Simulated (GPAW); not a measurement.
SrSnP:

```
CELL_PARAMETERS angstrom
4.38119 0.00000 0.00000
0.00000 4.38119 0.00000
0.00000 0.00000 8.98224
ATOMIC_POSITIONS crystal
Sn 0.00000 0.50000 0.05263
Sn 0.50000 0.00000 0.94737
Sr 0.50000 0.00000 0.33254
Sr 0.00000 0.50000 0.66746
P 0.50000 0.00000 0.67394
P 0.00000 0.50000 0.32606
```

The cell is a database's computed one.

- Program: GPAW 26.7.0
- Task: relaxation of cell and atoms
- Functional: RPBE
- Dispersion: D4
- Potentials or basis: the program's PAW data sets (release 1.2.1) made for this functional
- Cutoff: 600 eV
- Basis: pw
- k mesh: 4 × 4 × 2
- Occupations: fermi-dirac, width 0.05 eV
- Spin: no spin polarisation

At the start: pressure -0.5 GPa; volume 28.74 Å³/atom.

**Question.** How do energy, volume and symmetry change on relaxing?

**Answer.** Over 8 steps the energy falls by 2.3 meV/atom and the volume is 28.27 Å³/atom (-1.6 %); space group P4/nmm (No. 129, to 0.05 Å).

Step by step:
| step | energy change (eV) | largest force (eV/Å) | pressure (GPa) | volume (Å³) |
| --- | --- | --- | --- | --- |
| 1 | 0.0000 | 0.2306 | -0.45 | 172.41 |
| 2 | -0.0034 | 0.1532 | -0.50 | 172.31 |
| 3 | -0.0082 | 0.0524 | -0.57 | 171.88 |
| 4 | -0.0091 | 0.0757 | -0.54 | 171.66 |
| 5 | -0.0122 | 0.1118 | -0.28 | 170.50 |
| 6 | -0.0136 | 0.0779 | -0.07 | 169.81 |
| 7 | -0.0140 | 0.0247 | 0.04 | 169.55 |
| 8 | -0.0141 | 0.0096 | 0.04 | 169.60 |

Final structure:
```
Sn Sr P
1.0
     4.34197    0.00000    0.00000
     0.00000    4.34197    0.00000
     0.00000    0.00000    8.99592
Sn Sr P
2 2 2
Direct
  0.00000 0.50000 0.05134
  0.50000 0.00000 0.94866
  0.50000 0.00000 0.33316
  0.00000 0.50000 0.66684
  0.50000 0.00000 0.67319
  0.00000 0.50000 0.32681
```

Caveat: the k mesh is coarse; the real-space grid changes only in steps as the cell moves; pairwise dispersion overbinds metals, which lowers pressure and volume.

The RPBE+D4 cell relaxation behind this (6 atoms in its input) took 5.1 min (wall time) on one thread of Arm Neoverse V2. The host was shared, so the time is rough.
